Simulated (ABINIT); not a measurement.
# PrSb (P4/mmm) in ABINIT: single point with PBE

Aim: the single point of PrSb with PBE.

Everything below comes from runs of ABINIT 10.8.3 (patched build). Logs are shortened: lines on timing, memory, paths and dates and some standing lists are left out, and cuts for length are marked. The log counts tension as positive stress, the text compression.

**1. Starting point**

It takes space group P4/mmm (No. 123, tetragonal). Conventional cell: a = 4.143 Å, b = 4.143 Å, c = 3.464 Å, α = 90.00°, β = 90.00°, γ = 90.00°. Pr (site symmetry 4/mmm) has 8 Sb at 3.40 Å and 2 Pr at 3.46 Å as nearest neighbours. Sb (site symmetry 4/mmm) has 8 Pr at 3.40 Å and 2 Sb at 3.46 Å as nearest neighbours.

Measurements of this composition are mostly on another form, of space group No. 225.

**2. Single point, PBE, collinear spin, ferromagnetic start**

The input, run.abi:

```
# Pseudopotentials
pp_dirpath "./"
pseudos "Pr.GGA_PBE-JTH.xml, Sb.GGA_PBE-JTH.xml"

# Structure
acell 4.142879 4.142879 3.464378 Angstrom
rprim
     1.0000000000     0.0000000000     0.0000000000
     0.0000000000     1.0000000000     0.0000000000
     0.0000000000     0.0000000000     1.0000000000
ntypat 2
znucl 59 51
natom 2
typat 1 2
xred
     0.0000000000     0.0000000000     0.0000000000
     0.5000000000     0.5000000000     0.5000000000

# Plane-wave basis
ecut 20.0
pawecutdg 40.0
pawxcdev 0

# k points
kptopt 1
ngkpt 7 7 8
nshiftk 1
shiftk 0.0 0.0 0.0

# Exchange and correlation
ixc 11

# Bands and occupations
nband 22
occopt 3
tsmear 0.05 eV

# Spin
nsppol 2
spinat
     0.0000000000     0.0000000000     5.0000000000
     0.0000000000     0.0000000000     0.0000000000

# SCF cycle
nstep 100
tolvrs 1.0e-9

# Output
iomode 3
prtwf 0
prtden 0
prteig 0
prtebands 0
enunit 2
```

Potentials or basis: JTH PAW PBE v2.0.

Launch:

```sh
$ abinit run.abi > log 2>&1
```

run.abo:

```text
.Version 10.8.3 of ABINIT
 Symmetries : space group P4/m m m (#123); Bravais tP (primitive tetrag.)
================================================================================
 Values of the parameters that define the memory need of the present run
     intxc =       0    ionmov =       0      iscf =      17    lmnmax =      32
     lnmax =       8     mgfft =      32  mpssoang =       4    mqgrid =    3001
     natom =       2  nloc_mem =       2    nspden =       2   nspinor =       1
    nsppol =       2      nsym =      16    n1xccc =       1    ntypat =       2
    occopt =       3   xclevel =       2
       mpw =        1730          nfft =       30720          nkpt =          50
 PAW method is used; the additional fine FFT grid is defined by:
   mgfftf=        48    nfftf =     92160
================================================================================
================================================================================

--------------------------------------------------------------------------------
------------- Echo of variables that govern the present computation ------------
--------------------------------------------------------------------------------
 -outvars: echo values of preprocessed input variables --------
            acell      7.8289066828E+00  7.8289066828E+00  6.5467256166E+00 Bohr
              amu      1.40907650E+02  1.21753000E+02
             ecut      2.00000000E+01 Hartree
           enunit           2
              ixc          11
         kptrlatt        7    0    0      0    7    0      0    0    8
          kptrlen      5.23738049E+01
            natom           2
            nband          22
            ngfft          32      32      30
          ngfftdg          48      48      40
             nkpt          50
           nspden           2
           nsppol           2
            nstep         100
             nsym          16
           ntypat           2
           occopt           3
        pawecutdg      4.00000000E+01 Hartree
         pawxcdev           0
           prtden           0
        prtebands           0
           prteig           0
            prtwf           0
          spgroup         123
           spinat      0.0000000000E+00  0.0000000000E+00  5.0000000000E+00
                       0.0000000000E+00  0.0000000000E+00  0.0000000000E+00
           tolvrs      1.00000000E-09
           tsmear      1.83746611E-03 Hartree
            typat      1  2
           useylm           1
           xangst      0.0000000000E+00  0.0000000000E+00  0.0000000000E+00
                       2.0714395000E+00  2.0714395000E+00  1.7321890000E+00
            xcart      0.0000000000E+00  0.0000000000E+00  0.0000000000E+00
                       3.9144533414E+00  3.9144533414E+00  3.2733628083E+00
             xred      0.0000000000E+00  0.0000000000E+00  0.0000000000E+00
                       5.0000000000E-01  5.0000000000E-01  5.0000000000E-01
            znucl       59.00000   51.00000

================================================================================

 chkinp: Checking input parameters for consistency.

================================================================================
== DATASET  1 ==================================================================

--- !DatasetInfo
iteration_state: {dtset: 1, }
dimensions: {natom: 2, nkpt: 50, mband: 22, nsppol: 2, nspinor: 1, nspden: 2, mpw: 1730, }
cutoff_energies: {ecut:  20.0, pawecutdg:  40.0, }
electrons: {nelect:   2.80000000E+01, charge:   0.00000000E+00, occopt:   3.00000000E+00, tsmear:   1.83746611E-03, }
meta: {optdriver: 0, ionmov: 0, optcell: 0, iscf: 17, paral_kgb: 0, }
...

 Exchange-correlation functional for the present dataset will be:
  GGA: Perdew-Burke-Ernzerhof functional - ixc=11
  J.P.Perdew, K.Burke, M.Ernzerhof, PRL 77, 3865 (1996)

 Real(R)+Recip(G) space primitive vectors, cartesian coordinates (Bohr,Bohr^-1):
 R(1)=  7.8289067  0.0000000  0.0000000  G(1)=  0.1277318  0.0000000  0.0000000
 R(2)=  0.0000000  7.8289067  0.0000000  G(2)=  0.0000000  0.1277318  0.0000000
 R(3)=  0.0000000  0.0000000  6.5467256  G(3)=  0.0000000  0.0000000  0.1527481
 Unit cell volume ucvol=  4.0126047E+02 bohr^3
 Angles (23,13,12)=  9.00000000E+01  9.00000000E+01  9.00000000E+01 degrees

 Coarse grid specifications (used for wave-functions):

 getcut: wavevector=  0.0000  0.0000  0.0000  ngfft=  32  32  30
         ecut(hartree)=     20.000   => boxcut(ratio)=   2.03034

 Fine grid specifications (used for densities):

[... 101 lines left out ...]
    2 Sb   2.40089     6.217996     6.274438     12.492435    -0.056442
 ------------------------------------------------------------------------------------------------------------
  Sum:                12.451751    10.218919     22.670671     2.232832
 Total magnetization (from the atomic spheres):                2.232832
 Total magnetization (exact up - dn):                          2.541848

================================================================================

 ----iterations are completed or convergence reached----

 Mean square residual over all n,k,spin=   63.356E-09; max=  56.726E-06
 reduced coordinates (array xred) for    2 atoms
       0.000000000000      0.000000000000      0.000000000000
       0.500000000000      0.500000000000      0.500000000000
 rms dE/dt=  0.0000E+00; max dE/dt=  0.0000E+00; dE/dt below (all hartree)
    1       0.000000000000      0.000000000000      0.000000000000
    2       0.000000000000      0.000000000000      0.000000000000

 cartesian coordinates (angstrom) at end:
    1      0.00000000000000     0.00000000000000     0.00000000000000
    2      2.07143950000000     2.07143950000000     1.73218900000000

 cartesian forces (hartree/bohr) at end:
    1     -0.00000000000000    -0.00000000000000    -0.00000000000000
    2     -0.00000000000000    -0.00000000000000    -0.00000000000000
 frms,max,avg= 0.0000000E+00 0.0000000E+00   0.000E+00  0.000E+00  0.000E+00 h/b

 cartesian forces (eV/Angstrom) at end:
    1     -0.00000000000000    -0.00000000000000    -0.00000000000000
    2     -0.00000000000000    -0.00000000000000    -0.00000000000000
 frms,max,avg= 0.0000000E+00 0.0000000E+00   0.000E+00  0.000E+00  0.000E+00 e/A
 length scales=  7.828906682775  7.828906682775  6.546725616620 bohr
              =  4.142879000000  4.142879000000  3.464378000000 angstroms
 Fermi (or HOMO) energy (hartree) =   0.23207   Average Vxc (hartree)=  -0.36636
 Magnetization (Bohr magneton)=  2.54184388E+00
 Total spin up =  1.52709219E+01   Total spin down =  1.27290781E+01
 Eigenvalues (hartree) for nkpt=  50  k points, SPIN UP:
 kpt#   1, nband= 22, wtk=  0.00255, kpt=  0.0000  0.0000  0.0000 (reduced coord)
  -1.10068   -0.81811   -0.81628   -0.81628   -0.81369   -0.81344   -0.43859   -0.43859
  -0.42026   -0.14657    0.18997    0.19496    0.19969    0.19969    0.22729    0.22831
   0.24916    0.25000    0.25000    0.26123    0.26123    0.32452
      occupation numbers for kpt#   1
   1.00000    1.00000    1.00000    1.00000    1.00000    1.00000    1.00000    1.00000
   1.00000    1.00000    1.00000    1.00000    1.00000    1.00000    0.93077    0.88552
   0.00009    0.00006    0.00006    0.00000    0.00000    0.00000
 prteigrs : prtvol=0 or 1, do not print more k-points.

 Eigenvalues (hartree) for nkpt=  50  k points, SPIN DOWN:
 kpt#   1, nband= 22, wtk=  0.00255, kpt=  0.0000  0.0000  0.0000 (reduced coord)
  -1.06026   -0.81849   -0.81669   -0.81669   -0.81438   -0.81414   -0.40680   -0.40680
  -0.38538   -0.14640    0.21141    0.21141    0.21153    0.23070    0.28129    0.28129
   0.28502    0.28769    0.30411    0.30933    0.30933    0.34063
      occupation numbers for kpt#   1
   1.00000    1.00000    1.00000    1.00000    1.00000    1.00000    1.00000    1.00000
   1.00000    1.00000    0.99999    0.99999    0.99999    0.67859    0.00000    0.00000
   0.00000    0.00000    0.00000    0.00000    0.00000    0.00000
 prteigrs : prtvol=0 or 1, do not print more k-points.

 Fermi (or HOMO) energy (eV) =   6.31490   Average Vxc (eV)=  -9.96915
 Eigenvalues (   eV  ) for nkpt=  50  k points, SPIN UP:
 kpt#   1, nband= 22, wtk=  0.00255, kpt=  0.0000  0.0000  0.0000 (reduced coord)
 -29.95106  -22.26180  -22.21205  -22.21205  -22.14162  -22.13478  -11.93473  -11.93473
 -11.43583   -3.98829    5.16930    5.30526    5.43376    5.43376    6.18498    6.21262
   6.77986    6.80292    6.80292    7.10856    7.10856    8.83053
 prteigrs : prtvol=0 or 1, do not print more k-points.

 Eigenvalues (   eV  ) for nkpt=  50  k points, SPIN DOWN:
 kpt#   1, nband= 22, wtk=  0.00255, kpt=  0.0000  0.0000  0.0000 (reduced coord)
 -28.85126  -22.27214  -22.22330  -22.22330  -22.16052  -22.15398  -11.06966  -11.06966
 -10.48671   -3.98368    5.75274    5.75274    5.75591    6.27754    7.65438    7.65438
   7.75574    7.82851    8.27513    8.41725    8.41725    9.26900
 prteigrs : prtvol=0 or 1, do not print more k-points.

--- !EnergyTerms
iteration_state     : {dtset: 1, }
comment             : Components of total free energy in Hartree
kinetic             :  1.50365143084990E+01
hartree             :  3.06448419579985E+01
xc                  : -8.94274227483922E+00
Ewald energy        : -9.68550339232305E+01
psp_core            :  6.13486405559495E+00
local_psp           : -9.13654689733799E+01
PAW spherical_terms :  1.48387397904713E+01
internal            : -1.30508285058886E+02
'-kT*entropy'       : -2.51078143472355E-03
total_energy        : -1.30510795840321E+02
total_energy_eV     : -3.55137967488134E+03
...

--- !EnergyTermsDC
iteration_state     : {dtset: 1, }
comment             : '"Double-counting" decomposition of free energy'
band_energy         : -1.16645795743535E+01
Ewald energy        : -9.68550339232305E+01
psp_core            :  6.13486405559495E+00
xc_dc               : -2.89031724821769E+01
PAW spherical_terms :  7.79637572987687E-01
internal            : -1.30508284351178E+02
'-kT*entropy'       : -2.51078143472355E-03
total_energy_dc     : -1.30510795132613E+02
total_energy_dc_eV  : -3.55137965562363E+03
...

--- !EnergyTermsWithPAWCore
iteration_state     : {dtset: 1, }
comment             : 'Components of total free energy, including PAW core contributions'
Total energy        : -1.57192026472031E+04
Total energy DC     : -1.57192026464954E+04
Total energy (eV)   : -4.27741294711890E+05
Total energy DC (eV): -4.27741294692632E+05
...

 Cartesian components of stress tensor (hartree/bohr^3)
  sigma(1 1)=  6.44919241E-05  sigma(3 2)=  0.00000000E+00
  sigma(2 2)=  6.44919241E-05  sigma(3 1)=  0.00000000E+00
  sigma(3 3)=  3.74784180E-05  sigma(2 1)=  0.00000000E+00

-Cartesian components of stress tensor (GPa)         [Pressure= -1.6325E+00 GPa]
- sigma(1 1)=  1.89741792E+00  sigma(3 2)=  0.00000000E+00
- sigma(2 2)=  1.89741792E+00  sigma(3 1)=  0.00000000E+00
- sigma(3 3)=  1.10265313E+00  sigma(2 1)=  0.00000000E+00

== END DATASET(S) ==============================================================
================================================================================

 -outvars: echo values of variables after computation  --------
            acell      7.8289066828E+00  7.8289066828E+00  6.5467256166E+00 Bohr
           etotal     -1.3051079513E+02
            fcart     -0.0000000000E+00 -0.0000000000E+00 -0.0000000000E+00
                      -0.0000000000E+00 -0.0000000000E+00 -0.0000000000E+00
           strten      6.4491924106E-05  6.4491924106E-05  3.7478417979E-05
                       0.0000000000E+00  0.0000000000E+00  0.0000000000E+00
           xangst      0.0000000000E+00  0.0000000000E+00  0.0000000000E+00
                       2.0714395000E+00  2.0714395000E+00  1.7321890000E+00
             xred      0.0000000000E+00  0.0000000000E+00  0.0000000000E+00
                       5.0000000000E-01  5.0000000000E-01  5.0000000000E-01
 Calculation completed.
```

It took 3.6 min on 1 thread of Intel Xeon Platinum 8488C (Sapphire Rapids), shared host; peak memory 0.25 GiB.

What came out:

```yaml
Free_energy: -3551.3797 eV
Pressure: -1.6 GPa
Band_gap_on_the_k_mesh: none (metal or under the smearing width)
Net_moment: 2.54 μB per cell
Site_moments: Pr +2.29; Sb -0.06 μB
Valence_electrons_inside_the_program's_atomic_spheres: Pr 10.18; Sb 12.49
```

Levels at points of the mesh, in eV from the Fermi level:
Spin up:
| k point | band 12 | band 13 | band 14 | band 15 | band 16 | band 17 | band 18 | band 19 |
| --- | --- | --- | --- | --- | --- | --- | --- | --- |
| (0.00, 0.00, 0.00) | -1.01 | -0.88 | -0.88 | -0.13 | -0.10 | 0.46 | 0.49 | 0.49 |
| (0.00, 0.00, 0.50) | -1.31 | -1.31 | -0.23 | -0.21 | 0.09 | 0.09 | 0.17 | 0.32 |
Spin down:
```csv
k point,band 11,band 12,band 13,band 14,band 15,band 16
"(0.00, 0.00, 0.00)",-0.56,-0.56,-0.56,-0.04,1.34,1.34
"(0.00, 0.00, 0.50)",-4.61,-1.13,-1.13,0.91,1.04,1.45
```

Caveat: the magnetic or orbital state may not be the lowest; spin-orbit coupling is left out, which moves the levels of the heavy elements; without U or exact exchange the f levels are misplaced, which can close gaps and shift moments and volumes. The state reached can hang on the start; a lower one may exist.

**3. The reference run**

An earlier run on the cell as given: functional PBE; potentials or basis JTH PAW PBE v2.0; cutoff 544 eV; k mesh 7 × 7 × 8; occupations fermi-dirac, width 0.05 eV; collinear spin, ferromagnetic start; starting moments [2.0, 0.0] μB.

- Pressure: -1.1 GPa
- Band gap on the k mesh: none (metal or under the smearing width)
- Net moment: 2.53 μB per cell
- Site moments: Pr +2.27; Sb -0.04 μB
- Valence electrons inside the program's atomic spheres: Pr 10.18; Sb 12.50
